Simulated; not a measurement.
## Pressure coefficients of EuSe

```
Eu Se
1.0
     0.00000    3.08900    3.08900
     3.08900    0.00000    3.08900
     3.08900    3.08900    0.00000
Eu Se
1 1
Direct
  0.00000 0.00000 0.00000
  0.50000 0.50000 0.50000
```

The cell is COD entry 1537358, as deposited and not checked against the literature; nothing was relaxed. It is an old determination, and later ones may differ.

Where the f shell is localised, expect the real compound to differ from this run without U.

The magnetic state is the one reached from the start moments; no search over orders was made, so it needn't be the ground state.

No spin–orbit coupling, which matters for the heavy atoms here.

Method: DFT, PBE, all-electron LAPW, scalar-relativistic.

The runs use a Γ-centred 12×12×12 k mesh, Fermi–Dirac smearing of 0.08 eV, basis error target 0.5 meV/atom, spin-polarised from start moments Eu1 7 μB.

The cell is scaled evenly with fractional coordinates held.

```csv
V/V(cell),P (GPa),cell moment (μB)
0.9800,-0.54,6.976
1.0000,-1.33,6.982
1.0200,-2.04,6.986
1.0400,-2.68,6.990
```

**Question.** From the rows at 0.9800 and 1.0200, what is the bulk modulus at the cell's volume?

**Answer.** B = −ΔP/Δln V = −[(-2.04) − (-0.54)]/0.04001 = 37.5 GPa. This is the modulus at -1.33 GPa, not at zero pressure.

**Question.** How does the moment scale with volume?

**Answer.** dln M/dln V = ln(6.986/6.976)/0.04001 = 0.04: the moment hardly moves, as with a saturated or integer moment.

**Question.** Predict the row at V/V(cell) = 0.9600. How far is a linear estimate of P off?

**Answer.** P = 0.34 GPa, moment 6.970 μB. The linear estimate P(cell) − B ln(V/V(cell)) = 0.20 GPa misses by 0.14 GPa, since the modulus grows under compression.

Run times: 5 timed runs behind this (inputs of 2 atoms) took 88 s to 2.3 min of wall time each (median 92 s), on one thread of Arm Neoverse V1. Launch command: `dft run input.yaml --threads 1 --pin off --max-ram 3072MiB --backend cpu --events-out ev --progress --plain --runs-dir out`. The hosts were shared with other jobs. The program was a development build.
